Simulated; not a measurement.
A relaxation computed with an electronic-structure code, from input to last step.

```yaml
crystal:
  lattice:
    - [1.6412337722, 0.9475667602, 6.3261049471]
    - [-1.6412337722, 0.9475667602, 6.3261049471]
    - [0.0, -1.8951335204, 6.3261049471]
  atoms:
    - { symbol: Mo, position: [0.3331587933, 0.3331587933, 0.3331587933] }
    - { symbol: Se, position: [0.7546099823, 0.7546099823, 0.7546099823] }
    - { symbol: Se, position: [0.5784645578, 0.5784645578, 0.5784645578] }
basis:
  ecutwfc: 420
kpoints:
  mp_grid: { grid: [12, 12, 12] }
hamiltonian:
  xc: pbe
  dispersion: d3bj
scf:
  occupations: { method: gaussian, width: 0.02 }
output:
  forces: true
  stress: true
  eigenvalues: true
relax:
  adjacent_minimum: "off"
  f_tol: 0.005
  max_steps: 80
  cell: { stress_tol: 0.05 }
```

```bash
dft run input.yaml --threads 1 --pin off --max-ram 2560MiB --backend cpu --events-out ev --progress --plain --runs-dir out
```

Method: DFT PBE+D3(BJ), scalar-relativistic, plane waves, PAW.

Of 4 frames 3 are shown, positions in Å and forces in eV/Å; the SCF threshold varies from step to step. Steps run on the plane waves of an earlier cell, with a Pulay correction in the pressure. The basis is chosen afresh for the last frame, the zero of the energies, and at times for earlier ones too; energy and pressure step there, also at an unchanged geometry. The mark taken_back stands on steps that the optimiser undid.

```xyz
3
Lattice="1.6412 0.9476 6.3261 -1.6412 0.9476 6.3261 0.0000 -1.8951 6.3261" Properties=species:S:1:pos:R:3:forces:R:3 pbc="T T T" step=1 free_energy_over_end_meV_per_atom=0.01 pressure_GPa=-0.03
Mo    0.0000    0.0000    6.3228    0.0000    0.0000   -0.0083
Se    0.0000    0.0000   14.3212    0.0000    0.0000   -0.0085
Se    0.0000    0.0000   10.9783    0.0000    0.0000    0.0168
3
Lattice="1.6421 0.9481 6.3347 -1.6421 0.9481 6.3347 0.0000 -1.8961 6.3347" Properties=species:S:1:pos:R:3:forces:R:3 pbc="T T T" step=2 free_energy_over_end_meV_per_atom=0.03 pressure_GPa=0.02 taken_back
Mo    0.0000    0.0000    6.3310    0.0000    0.0000    0.0071
Se    0.0000    0.0000   14.3361    0.0000    0.0000    0.0220
Se    0.0000    0.0000   10.9981    0.0000    0.0000   -0.0291
3
Lattice="1.6413 0.9476 6.3303 -1.6413 0.9476 6.3303 0.0000 -1.8953 6.3303" Properties=species:S:1:pos:R:3:forces:R:3 pbc="T T T" step=4 free_energy_over_end_meV_per_atom=0.00 pressure_GPa=0.00
Mo    0.0000    0.0000    6.3268    0.0000    0.0000   -0.0017
Se    0.0000    0.0000   14.3290    0.0000    0.0000    0.0011
Se    0.0000    0.0000   10.9874    0.0000    0.0000    0.0007
```

The run took 2.1 min on 1 thread of Arm Neoverse V1 (shared host), peak memory 0.51 GiB.